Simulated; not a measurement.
The system is NdSb.

```
Nd Sb
1.0
     0.00000    3.16900    3.16900
     3.16900    0.00000    3.16900
     3.16900    3.16900    0.00000
Nd Sb
1 1
Direct
  0.00000 0.00000 0.00000
  0.50000 0.50000 0.50000
```

A run of the program on this cell left the log below. Logs are shortened: lines on timing, memory, paths and dates and some standing lists are left out, and cuts for length are marked.

```text
Warning: output.stress: scf.convergence.dr2_threshold = 1e-7 eV (the SCF's general default) is looser than the 2e-10 eV advised for a printed stress (1e-10 eV for each atom of the cell: 2). What an SCF threshold leaves in a stress goes as its square root, and in the free energy as the threshold itself, and one threshold admits the most on a small cell: of the crystals measured, under no hybrid functional and no lock of the moments, on runs that ended without the residual-converged pass, on stresses that held no estimate of that error, the worst erred by over 100 MPa in a component at 1e-7 eV an atom and by under 5 at 1e-10. Set scf.convergence.dr2_threshold to 2e-10 eV or tighter. The threshold is an SCF's pass mark: one that does not reach it within its budget of iterations ends unconverged, or closes short of it on a stop that the run arms, and scf.convergence.dr2_threshold's page says what that costs each kind of run
Warning: RAYON_NUM_THREADS=2 ignored (pool sized by the plan → 2); use --threads N
Nd: projections on atomic orbitals take those of the free atom [Kr 4d10] 4f4 5s2 5p6 5d0 6s2, of charge +0.00 (hamiltonian.pseudopotentials.projection_atoms); the dataset's partial waves leave at most 1.0e-3 of an orbital's norm unspanned inside its sphere
scf.n_extra_bands = 6 over 29 filled bands (N_el = 29.0): the run solves 35 bands
Engine: dft, aarch64-unknown-linux-gnu
Pseudopotentials: kind: paw_fr
Pseudopotential: Nd, paw_fr, valence charge 14, recommended cutoff 420 eV (normal), Nd.paw#standard-fr
Pseudopotential: Sb, paw_fr, valence charge 15, recommended cutoff 420 eV (normal), Sb.paw#standard-fr
Functional definition: PBE
  parameter kappa = 0.804
  parameter beta = 0.06672455060314922
  exchange = pbe_x(kappa = kappa, mu = beta*pi^2/3)
  correlation = pbe_c(beta = beta)
Crystal: 2 atoms, lattice volume = 63.650 Å³
Basis set: ecut = 420 eV, 1243 PW (Γ), exchange–correlation on 60×60×60 points (8 copies of the dense FFT grid, shifted against one another)
Bands: 35, of which v1, the nominal top of the filled ones, is band 29 counted from 1 (28 counted from 0)
Symmetry: 4 space group operations + 4 with time reversal
Magnetic group: BNS 71.536 (UNI 634), of the structure as read, at distance tolerance 4.0e-5 Å
k-points: 27 of 125 (time reversal used)
Projection manifold: j_resolved (fully-relativistic pseudo-atomic orbitals)
Non-local potential: Nd, projectors of the file, l = 0: 3, l = 1: 4, l = 2: 4, l = 3: 6
[... 50 lines left out ...]
E sigma→0 (E₀):  -13827.281046 eV
Entropy (-TS):   -0.015336 eV (-7.668 meV/atom)
Fermi energy:    10.461901 eV
--- Per-component energies (eV) ---
  E_band       = -180.701001
  E_kinetic    = 568.115076
  E_local      = -2385.937387  (includes V_loc(G=0)·N_el)
  E_nonlocal   = 411.929291
  E_hartree    = 1044.600743
  E_xc         = -363.499494
  E_vxc        = -339.486869  (∫ρ·V_xc dr)
  E_paw        = -10389.865185  (= ΣΔE_a)
  E_vpaw       = -524.528501  (= ΣTr[D̂ρ^β])
  E_aug_tail   = -0.000002  (compensation charges beyond the density's cutoff)
  E_ewald      = -2712.616421
  E_smearing   = -0.015336  (= −TS)
  E_closure    = 0.000000  (closes the sum)
  Σ components = -13827.288714   (vs F -13827.288714, Δ=0.00e0)
--- Forces (eV/Å), atoms counted from 1 ---
  atom   1  Nd    -0.00000000    -0.00000000     0.00000000
  atom   2  Sb     0.00000000    -0.00000000     0.00000000
  max |Σ_I F_I| component: 3.25e-18 eV/Å
--- Stress (GPa, compression-positive) ---
        2.123844       0.013760       0.000000
        0.013760       2.123844       0.000000
        0.000000       0.000000       2.055759
  P = ⅓ Tr σ = 2.1011 GPa (21.011 kbar)
--- Band table (eV; the first three rows and the last of 27) ---
  k-point 0: bands = ["-26.7171", "-25.3576", "-17.8754", "-17.8721", "-17.8692", "-17.8669", "-16.6446", "-16.6419", "-16.6364", "-16.6349", "-16.6219", "-16.6172", "-9.8164", "-9.4478", "-6.9320", "-6.5138", "-6.2012", "-5.9330", "1.3277", "1.3424", "9.8508", "9.8891", "9.9071", "10.0278", "10.0788", "10.1351", "10.5706", "10.7321", "10.9181", "10.9846", "11.8548", "11.8878", "11.9235", "12.0184", "12.1978"]
  k-point 1: bands = ["-26.7134", "-25.3531", "-17.8756", "-17.8720", "-17.8691", "-17.8671", "-16.6452", "-16.6425", "-16.6372", "-16.6350", "-16.6213", "-16.6167", "-9.8308", "-9.4724", "-6.9516", "-6.5610", "-6.2728", "-5.9505", "1.7553", "1.7579", "9.0010", "9.1265", "9.6632", "9.7377", "9.8302", "9.8462", "9.9270", "9.9662", "10.1109", "10.8060", "10.9816", "11.0553", "11.0875", "11.8348", "12.1517"]
  k-point 2: bands = ["-26.7074", "-25.3459", "-17.8759", "-17.8717", "-17.8692", "-17.8673", "-16.6467", "-16.6431", "-16.6387", "-16.6349", "-16.6204", "-16.6159", "-9.8551", "-9.5123", "-6.9881", "-6.6296", "-6.3847", "-5.9659", "2.5887", "2.5972", "7.3068", "7.3906", "8.9373", "8.9918", "9.1795", "9.2549", "9.7977", "9.8547", "9.9306", "10.6368", "10.7075", "10.8231", "11.0939", "11.9018", "12.0928"]
  k-point 26: bands = ["-26.7042", "-25.3424", "-17.8726", "-17.8710", "-17.8677", "-17.8640", "-16.6407", "-16.6406", "-16.6361", "-16.6317", "-16.6190", "-16.6147", "-9.8970", "-9.5155", "-7.0949", "-6.6344", "-6.2967", "-6.1237", "2.2816", "2.3195", "8.6845", "8.7893", "8.7898", "8.9237", "9.4286", "9.7596", "9.8158", "9.9283", "10.2021", "10.5763", "10.7696", "10.8459", "11.1291", "11.5257", "11.8099"]
```

Problem. What input gives this log?

Solution. Band structure with PBE, non-collinear spin, ferromagnetic start, spin-orbit coupling. The files as run (others can give the same):

input.yaml
```yaml
crystal:
  lattice:
    - [0.0, 3.169, 3.169]
    - [3.169, 0.0, 3.169]
    - [3.169, 3.169, 0.0]
  atoms:
    - { symbol: Nd, position: [0.0, 0.0, 0.0], spin: 3.0, spin_axis: [2.121, 2.121, 0.0] }
    - { symbol: Sb, position: [0.5, 0.5, 0.5] }
hamiltonian:
  xc: pbe
  pseudopotentials: { kind: paw_fr }
magnetization:
  noncollinear: true
  spin_orbit: true
kpoints:
  mp_grid: { grid: [5, 5, 5] }
  band_path:
    path:
      - [[0.0, 0.0, 0.0], [0.5, 0.0, 0.5], [0.5, 0.25, 0.75], [0.375, 0.375, 0.75], [0.0, 0.0, 0.0], [0.5, 0.5, 0.5], [0.625, 0.25, 0.625], [0.5, 0.25, 0.75], [0.5, 0.5, 0.5], [0.375, 0.375, 0.75]]
      - [[0.625, 0.25, 0.625], [0.5, 0.0, 0.5]]
    npoints: 14
scf:
  occupations: { method: fermi_dirac, width: 0.05 }
  n_extra_bands: 6
output:
  forces: true
  stress: true
  eigenvalues: true
  fatbands: true
```

Potentials or basis: built-in PAW.
Launch:
```console
$ dft run input.yaml --threads 2 --pin off --max-ram 5632MiB --backend cpu --events-out ev --progress --plain --runs-dir out
```

Caveat: the magnetic or orbital state may not be the lowest; without U or exact exchange the f levels are misplaced, which can close gaps and shift moments and volumes; the thresholds are loose for stress.

Run time: the PBE band structure with spin-orbit coupling behind this (2 atoms in its input) took 82 s (wall time) on 2 threads of Arm Neoverse V1, with a peak memory of 0.64 GiB. The host was shared, and the program was a development build.
